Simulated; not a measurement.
# ReNCl4 (I4): reference runs

Aim: a first look at ReNCl4 with PBE, on the cell as given and on a disturbed one.

Everything below comes from runs of the program. Logs are shortened: lines on timing, memory, paths and dates and some standing lists are left out, and cuts for length are marked.

### 1 The crystal as given

It takes space group I4 (No. 79, tetragonal). The conventional cell has a = 8.802 Å, b = 8.802 Å, c = 4.106 Å, α = 90.00°, β = 90.00°, γ = 90.00°. Re (site symmetry 4) is surrounded by 1 N at 1.69 Å. Cl (site symmetry 1) has 1 Re at 2.31 Å as nearest neighbours. Around N (site symmetry 4) lie 1 Re at 1.69 Å.

The cell comes from a database or a generator and needn't be the stable form of this composition.

### 2 Single point, PBE

File input.yaml:

```yaml
crystal:
  lattice:
    - [-4.401004, 4.401004, 2.052826]
    - [4.401004, -4.401004, 2.052826]
    - [4.401004, 4.401004, -2.052826]
  atoms:
    - { symbol: Re, position: [0.985579, 0.985579, 0.0] }
    - { symbol: Cl, position: [0.321332, 0.139114, 0.317695] }
    - { symbol: Cl, position: [0.003637, 0.321332, 0.182218] }
    - { symbol: Cl, position: [0.139114, 0.821419, 0.817782] }
    - { symbol: Cl, position: [0.821419, 0.003637, 0.682305] }
    - { symbol: "N", position: [0.573818, 0.573818, 0.0] }
hamiltonian:
  xc: pbe
  pseudopotentials: { kind: paw }
kpoints:
  mp_grid: { grid: [7, 7, 7] }
scf:
  occupations: { method: fermi_dirac, width: 0.05 }
output:
  forces: true
  stress: true
  eigenvalues: true
```

Potentials or basis: built-in PAW.

The run is started by

```sh
> dft run input.yaml --threads 2 --pin off --max-ram 5120MiB --backend cpu --events-out ev --progress --plain --runs-dir out
```

Output:

```text
Warning: RAYON_NUM_THREADS=2 ignored (pool sized by the plan → 2); use --threads N
Engine: dft, aarch64-unknown-linux-gnu
Pseudopotentials: kind: paw
Pseudopotential: Re, paw, valence charge 15, recommended cutoff 420 eV (normal), Re.paw
Pseudopotential: Cl, paw, valence charge 7, recommended cutoff 420 eV (normal), Cl.paw
Pseudopotential: N, paw, valence charge 5, recommended cutoff 420 eV (normal), N.paw
Functional definition: PBE
  parameter kappa = 0.804
  parameter beta = 0.06672455060314922
  exchange = pbe_x(kappa = kappa, mu = beta*pi^2/3)
  correlation = pbe_c(beta = beta)
Crystal: 6 atoms, lattice volume = 159.043 Å³
Basis set: ecut = 420 eV, 3099 PW (Γ), exchange–correlation on 90×90×90 points (8 copies of the dense FFT grid, shifted against one another)
Bands: 30, of which v1, the nominal top of the filled ones, is band 24 counted from 1 (23 counted from 0)
Symmetry: 4 space group operations
Space group: I4 (ITA 79), of the structure as read, at distance tolerance 5.4e-5 Å
k-points: 52 of 343 (time reversal used)
Non-local potential: Re, projectors of the file, l = 0: 3, l = 1: 2, l = 2: 2, l = 3: 1
Non-local potential: Cl, projectors of the file, l = 0: 2, l = 1: 2, l = 2: 2
Non-local potential: N, projectors of the file, l = 0: 2, l = 1: 2, l = 2: 1
PAW form: soft (Blöchl's): semilocal exchange-correlation on the pseudo side does not see the compensation charge
PAW one-centre angular grid: Re, 590 points (default); XC on 64 Gauss nodes
PAW one-centre angular grid: Cl, 110 points (default); XC on 64 Gauss nodes
PAW one-centre angular grid: N, 110 points (default); XC on 64 Gauss nodes
Initial density: superposition of atomic densities (neutral atoms: chi_scale 0, normalization atom), corrected by the library's trained network
Initial wavefunctions: pseudopotential atomic-orbital guess
Functional: x = pbe(κ = 0.804, μ = 0.2195149727645171), c = pbe(β = 0.06672455060314922)
SCF iter   1: F=—  HF=-15572.763462 eV  |F-HF|=—  |Δ(HF+E_count)|=         —  Δρ=1.07e-2  dr2=1.90e-1  ethr=1.77e-3  ⟨swp⟩=6.4  Hψ=7056  notcnv=0  defer=3
preconditioner: auto → Resta (q_TF=auto, 2.234 Å⁻¹)  ε∞=4.9  [insulator: Δε(μ)=1.226 eV  Ē_g=9.382 eV  σ=0.050 eV  W_gap=1.00  n_scr=36 (ndim 8)  ℏωp=18.6 eV  f_vac=0.145  D(μ)=0.00/eV (n_scr^D=0)  ε∞_Penn≈4.9]
SCF iter   2: F=—  HF=-15572.742887 eV  |F-HF|=—  |Δ(HF+E_count)|=   2.06e-2  Δρ=8.45e-3  dr2=1.20e-1  ethr=3.96e-4  ⟨swp⟩=2.2  Hψ=3031  notcnv=0  defer=52
SCF iter   3: F=—  HF=-15572.726526 eV  |F-HF|=—  |Δ(HF+E_count)|=   1.64e-2  Δρ=3.53e-3  dr2=1.45e-2  ethr=2.49e-4  ⟨swp⟩=2.1  Hψ=2559  notcnv=0
automatic band count: iteration 3 solves 29 bands in place of 30: the levels show a gap, and the empty bands left out lie too high to hold charge; the band table lists the bands solved (type scf.n_extra_bands for more)
SCF iter   4: F=—  HF=-15572.722519 eV  |F-HF|=—  |Δ(HF+E_count)|=   4.01e-3  Δρ=7.44e-4  dr2=8.19e-4  ethr=3.02e-5  ⟨swp⟩=2.9  Hψ=2755  notcnv=0
SCF iter   5: F=—  HF=-15572.722428 eV  |F-HF|=—  |Δ(HF+E_count)|=   9.12e-5  Δρ=2.13e-4  dr2=1.42e-4  ethr=1.71e-6  ⟨swp⟩=2.2  Hψ=2769  notcnv=0
SCF iter   6: F=—  HF=-15572.722441 eV  |F-HF|=—  |Δ(HF+E_count)|=   1.28e-5  Δρ=6.76e-5  dr2=1.16e-5  ethr=2.96e-7  ⟨swp⟩=2.0  Hψ=2258  notcnv=0
SCF iter   7: F=—  HF=-15572.722302 eV  |F-HF|=—  |Δ(HF+E_count)|=   1.39e-4  Δρ=2.17e-5  dr2=8.67e-7  ethr=2.41e-8  ⟨swp⟩=2.4  Hψ=2278  notcnv=0
SCF iter   8: F=-15572.722303 eV  HF=-15572.722303 eV  |F-HF|=2.34e-8  |Δ(HF+E_count)|=   1.24e-6  Δρ=4.62e-6  dr2=5.90e-8  ethr=2.08e-10  ⟨swp⟩=3.1  Hψ=6234  notcnv=0
SCF 1 converged in 8 iterations: F = -15572.722303 eV  dr2 = 5.90e-8
SCF converged after 8 iterations
Free energy (F): -15572.722303 eV
Harris-Foulkes:  -15572.722303 eV  (|F-HF|=2.34e-8)
Internal energy: -15572.722298 eV  (E = F + TS)
E sigma→0 (E₀):  -15572.722301 eV
Entropy (-TS):   -0.000005 eV (-0.001 meV/atom)
Fermi energy:    1.961856 eV
--- Per-component energies (eV) ---
  E_band       = -543.140146
  E_kinetic    = 1301.685960
  E_local      = -4165.309958  (includes V_loc(G=0)·N_el)
  E_nonlocal   = 207.983265
  E_hartree    = 1559.494157
  E_xc         = -885.768370
  E_vxc        = -859.037476  (∫ρ·V_xc dr)
  E_paw        = -11421.234430  (= ΣΔE_a)
  E_vpaw       = -147.455980  (= ΣTr[D̂ρ^β])
  E_aug_tail   = 0.000380  (compensation charges beyond the density's cutoff)
  E_ewald      = -2169.573303
  E_smearing   = -0.000005  (= −TS)
  E_closure    = 0.000000  (closes the sum)
  Σ components = -15572.722303   (vs F -15572.722303, Δ=0.00e0)
--- Forces (eV/Å), atoms counted from 1 ---
  atom   1  Re     0.00000000    -0.00000000    -0.65576777
  atom   2  Cl    -0.03175285    -0.10361816    -0.00156058
  atom   3  Cl    -0.10361816     0.03175285    -0.00156058
  atom   4  Cl     0.10361816    -0.03175285    -0.00156058
  atom   5  Cl     0.03175285     0.10361816    -0.00156058
  atom   6  N     -0.00000000     0.00000000     0.66213990
  max |Σ_I F_I| component: 1.30e-4 eV/Å
--- Stress (GPa, compression-positive) ---
       -0.138050      -0.000000       0.000000
        0.000000      -0.138050      -0.000000
        0.000000      -0.000000      -1.297219
  P = ⅓ Tr σ = -0.5244 GPa (-5.244 kbar)
--- Band table (eV; the first three rows and the last of 52) ---
  k-point 0: bands = ["-79.2126", "-41.1219", "-41.0700", "-41.0700", "-12.8166", "-11.9548", "-11.8363", "-11.8363", "-11.6029", "-2.9586", "-2.5454", "-2.0257", "-1.4867", "-1.4867", "-1.0843", "-1.0843", "-0.1406", "0.7401", "0.7401", "0.8559", "0.9275", "1.0269", "1.0269", "1.1006", "2.4483", "4.2602", "4.2602", "5.7938", "5.9593"]
  k-point 1: bands = ["-79.2126", "-41.1219", "-41.0700", "-41.0700", "-12.8000", "-11.9654", "-11.8641", "-11.8251", "-11.5977", "-2.9284", "-2.5289", "-2.0453", "-1.4899", "-1.4720", "-1.1179", "-1.0204", "-0.1620", "0.7084", "0.7433", "0.8485", "0.8969", "0.9273", "1.0234", "1.1641", "2.5010", "4.2521", "4.2608", "5.8087", "5.9477"]
  k-point 2: bands = ["-79.2126", "-41.1219", "-41.0700", "-41.0700", "-12.7595", "-11.9849", "-11.9264", "-11.8044", "-11.5891", "-2.8656", "-2.5135", "-2.0137", "-1.5062", "-1.4577", "-1.1897", "-0.8927", "-0.2088", "0.5298", "0.6860", "0.8064", "0.9207", "0.9362", "0.9958", "1.2065", "2.6009", "4.2393", "4.2649", "5.8314", "5.9152"]
  k-point 51: bands = ["-79.2126", "-41.1219", "-41.0700", "-41.0700", "-12.6331", "-12.0324", "-11.9373", "-11.9315", "-11.5649", "-2.7278", "-2.6777", "-1.7236", "-1.4567", "-1.4486", "-0.8661", "-0.8621", "-0.3649", "0.2099", "0.2162", "0.8217", "0.8819", "0.9037", "0.9972", "1.3173", "2.8294", "4.2821", "4.2871", "5.6242", "5.8026"]
```

Wall time 8.5 s (2 threads of Arm Neoverse V2, shared host); peak memory 0.5 GiB.

What came out:

```yaml
Free_energy: -15572.7223 eV
Pressure: -0.5 GPa
Largest_force: 0.662 eV/Å
Band_gap_on_the_k_mesh: 1.11 eV, indirect (least direct gap 1.28 eV)
```

Forces in eV/Å, atoms in the order of the input:
```
Re   0.000  0.000 -0.656
Cl  -0.032 -0.104 -0.002
Cl  -0.104  0.032 -0.002
Cl   0.104 -0.032 -0.002
Cl   0.032  0.104 -0.002
N    0.000  0.000  0.662
```

Caveat: odd divisions of the mesh miss points on the zone boundary, where band edges often lie, so the gap on the mesh can be too wide; spin-orbit coupling is left out, which moves the levels of the heavy elements. A k mesh can miss the band edges.

### 3 Single point, PBE (atoms moved at random, drawn with an rms of 0.05 Å)

File input.yaml:

```yaml
crystal:
  lattice:
    - [-4.401004, 4.401004, 2.052826]
    - [4.401004, -4.401004, 2.052826]
    - [4.401004, 4.401004, -2.052826]
  atoms:
    - { symbol: Re, position: [0.982256, 0.979293, 0.005259] }
    - { symbol: Cl, position: [0.338742, 0.152023, 0.320681] }
    - { symbol: Cl, position: [0.007357, 0.330514, 0.174012] }
    - { symbol: Cl, position: [0.129741, 0.816012, 0.820355] }
    - { symbol: Cl, position: [0.8199, -0.003136, 0.682511] }
    - { symbol: "N", position: [0.571873, 0.57111, -0.003151] }
hamiltonian:
  xc: pbe
  pseudopotentials: { kind: paw }
kpoints:
  mp_grid: { grid: [7, 7, 7] }
scf:
  occupations: { method: fermi_dirac, width: 0.05 }
output:
  forces: true
  stress: true
  eigenvalues: true
```

Potentials or basis: built-in PAW.

The run is started by

```sh
> dft run input.yaml --threads 2 --pin off --max-ram 5120MiB --backend cpu --events-out ev --progress --plain --runs-dir out
```

Output:

```text
Warning: RAYON_NUM_THREADS=2 ignored (pool sized by the plan → 2); use --threads N
[... 10 set-up lines as earlier in the session ...]
Crystal: 6 atoms, lattice volume = 159.043 Å³
Basis set: ecut = 420 eV, 3099 PW (Γ), exchange–correlation on 90×90×90 points (8 copies of the dense FFT grid, shifted against one another)
Bands: 30, of which v1, the nominal top of the filled ones, is band 24 counted from 1 (23 counted from 0)
Symmetry: 1 space group operations
Space group: P1 (ITA 1), of the structure as read, at distance tolerance 5.4e-5 Å
k-points: 172 of 343 (time reversal used)
[... 10 set-up lines as earlier in the session ...]
SCF iter   1: F=—  HF=-15572.719738 eV  |F-HF|=—  |Δ(HF+E_count)|=         —  Δρ=1.11e-2  dr2=1.89e-1  ethr=1.77e-3  ⟨swp⟩=6.3  Hψ=23316  notcnv=0  defer=13
preconditioner: auto → Resta (q_TF=auto, 2.234 Å⁻¹)  ε∞=4.9  [insulator: Δε(μ)=1.165 eV  Ē_g=9.425 eV  σ=0.050 eV  W_gap=1.00  n_scr=36 (ndim 8)  ℏωp=18.6 eV  f_vac=0.147  D(μ)=0.00/eV (n_scr^D=0)  ε∞_Penn≈4.9]
SCF iter   2: F=—  HF=-15572.696389 eV  |F-HF|=—  |Δ(HF+E_count)|=   2.33e-2  Δρ=8.06e-3  dr2=1.04e-1  ethr=3.93e-4  ⟨swp⟩=2.1  Hψ=10030  notcnv=0  defer=172
SCF iter   3: F=—  HF=-15572.681744 eV  |F-HF|=—  |Δ(HF+E_count)|=   1.46e-2  Δρ=3.61e-3  dr2=1.52e-2  ethr=2.16e-4  ⟨swp⟩=2.0  Hψ=8444  notcnv=0
automatic band count: iteration 3 solves 29 bands in place of 30: the levels show a gap, and the empty bands left out lie too high to hold charge; the band table lists the bands solved (type scf.n_extra_bands for more)
SCF iter   4: F=—  HF=-15572.677824 eV  |F-HF|=—  |Δ(HF+E_count)|=   3.92e-3  Δρ=8.54e-4  dr2=1.04e-3  ethr=3.17e-5  ⟨swp⟩=2.7  Hψ=8714  notcnv=0
SCF iter   5: F=—  HF=-15572.677690 eV  |F-HF|=—  |Δ(HF+E_count)|=   1.34e-4  Δρ=2.13e-4  dr2=1.50e-4  ethr=2.17e-6  ⟨swp⟩=2.0  Hψ=9116  notcnv=0
SCF iter   6: F=—  HF=-15572.677695 eV  |F-HF|=—  |Δ(HF+E_count)|=   4.90e-6  Δρ=6.79e-5  dr2=1.22e-5  ethr=3.12e-7  ⟨swp⟩=2.0  Hψ=7617  notcnv=0
SCF iter   7: F=—  HF=-15572.677544 eV  |F-HF|=—  |Δ(HF+E_count)|=   1.51e-4  Δρ=2.94e-5  dr2=1.74e-6  ethr=2.55e-8  ⟨swp⟩=2.3  Hψ=7596  notcnv=0
SCF iter   8: F=—  HF=-15572.677545 eV  |F-HF|=—  |Δ(HF+E_count)|=   1.39e-6  Δρ=1.08e-5  dr2=3.45e-7  ethr=3.62e-9  ⟨swp⟩=2.0  Hψ=7445  notcnv=0
SCF iter   9: F=-15572.677545 eV  HF=-15572.677545 eV  |F-HF|=9.55e-9  |Δ(HF+E_count)|=   8.50e-8  Δρ=3.52e-6  dr2=3.33e-8  ethr=2.08e-10  ⟨swp⟩=4.5  Hψ=18144  notcnv=0
SCF 1 converged in 9 iterations: F = -15572.677545 eV  dr2 = 3.33e-8
SCF converged after 9 iterations
Free energy (F): -15572.677545 eV
Harris-Foulkes:  -15572.677545 eV  (|F-HF|=9.55e-9)
Internal energy: -15572.677538 eV  (E = F + TS)
E sigma→0 (E₀):  -15572.677542 eV
Entropy (-TS):   -0.000007 eV (-0.001 meV/atom)
Fermi energy:    1.973131 eV
--- Per-component energies (eV) ---
  E_band       = -543.645350
  E_kinetic    = 1302.783623
  E_local      = -4179.310097  (includes V_loc(G=0)·N_el)
  E_nonlocal   = 208.286958
  E_hartree    = 1565.821216
  E_xc         = -886.012282
  E_vxc        = -859.346272  (∫ρ·V_xc dr)
  E_paw        = -11421.433681  (= ΣΔE_a)
  E_vpaw       = -147.704992  (= ΣTr[D̂ρ^β])
  E_aug_tail   = 0.000380  (compensation charges beyond the density's cutoff)
  E_ewald      = -2162.813654
  E_smearing   = -0.000007  (= −TS)
  E_closure    = 0.000000  (closes the sum)
  Σ components = -15572.677545   (vs F -15572.677545, Δ=0.00e0)
--- Forces (eV/Å), atoms counted from 1 ---
  atom   1  Re     0.16131774    -0.47879868     0.98137481
  atom   2  Cl     0.04065671    -0.37437242    -0.22935071
  atom   3  Cl    -0.27110669     0.29992890    -0.18270842
  atom   4  Cl    -0.27988774     0.13627666     0.04455203
  atom   5  Cl     0.07437247     0.13518457    -0.04693575
  atom   6  N      0.27465254     0.28179564    -0.56689575
  max |Σ_I F_I| component: 3.62e-5 eV/Å
--- Stress (GPa, compression-positive) ---
        0.353989      -0.017894      -0.569161
       -0.017894      -0.917223      -0.239177
       -0.569161      -0.239177       1.183079
  P = ⅓ Tr σ = 0.2066 GPa (2.066 kbar)
--- Band table (eV; the first three rows and the last of 172) ---
  k-point 0: bands = ["-79.2004", "-41.1818", "-41.0651", "-41.0463", "-12.8309", "-11.9972", "-11.8613", "-11.7435", "-11.6241", "-2.9523", "-2.5308", "-2.0131", "-1.6537", "-1.5965", "-1.1087", "-1.0714", "-0.1042", "0.6265", "0.6543", "0.8467", "0.9173", "0.9898", "1.0509", "1.1888", "2.4435", "4.4611", "4.4723", "5.8092", "5.9213"]
  k-point 1: bands = ["-79.2004", "-41.1818", "-41.0651", "-41.0463", "-12.8157", "-12.0118", "-11.8530", "-11.7647", "-11.6172", "-2.9261", "-2.5104", "-2.0359", "-1.6529", "-1.5860", "-1.1319", "-1.0162", "-0.1256", "0.6010", "0.6747", "0.8427", "0.8611", "0.9271", "1.0450", "1.2207", "2.4937", "4.4533", "4.4715", "5.8240", "5.9100"]
  k-point 2: bands = ["-79.2004", "-41.1818", "-41.0651", "-41.0463", "-12.7787", "-12.0440", "-11.8451", "-11.7993", "-11.6072", "-2.8709", "-2.4878", "-2.0115", "-1.6608", "-1.5752", "-1.2040", "-0.8886", "-0.1713", "0.5228", "0.6107", "0.7453", "0.8515", "0.9233", "1.0385", "1.2577", "2.5885", "4.4375", "4.4765", "5.8328", "5.8913"]
  k-point 171: bands = ["-79.2004", "-41.1866", "-41.0646", "-41.0459", "-12.5933", "-11.9895", "-11.9010", "-11.7101", "-11.2286", "-2.9563", "-2.5569", "-2.4915", "-2.4475", "-2.2572", "-1.9028", "-0.9237", "-0.7220", "0.2299", "0.5504", "0.7048", "0.7773", "1.0987", "1.1776", "1.3115", "2.6363", "5.0373", "5.0818", "5.8369", "7.3638"]
```

Run time: 28 s. Hardware: 2 threads of Arm Neoverse V2, shared host; peak memory 0.84 GiB.

Results:

```
Free energy            : -15572.6775 eV
Pressure               : 0.2 GPa
Largest force          : 1.104 eV/Å
Band gap on the k mesh : 1.07 eV, indirect (least direct gap 1.25 eV)
```

Forces in eV/Å, atoms in the order of the input:
```
Re   0.161 -0.479  0.981
Cl   0.041 -0.374 -0.229
Cl  -0.271  0.300 -0.183
Cl  -0.280  0.136  0.045
Cl   0.074  0.135 -0.047
N    0.275  0.282 -0.567
```

Levels at points of the mesh, in eV from the valence-band top:
```tsv
k point	band 22	band 23	band 24	band 25	band 26	band 27
(0.00, 0.00, 0.00)	-0.39	-0.32	-0.19	1.07	3.09	3.10
```

Caveat: odd divisions of the mesh miss points on the zone boundary, where band edges often lie, so the gap on the mesh can be too wide; spin-orbit coupling is left out, which moves the levels of the heavy elements.
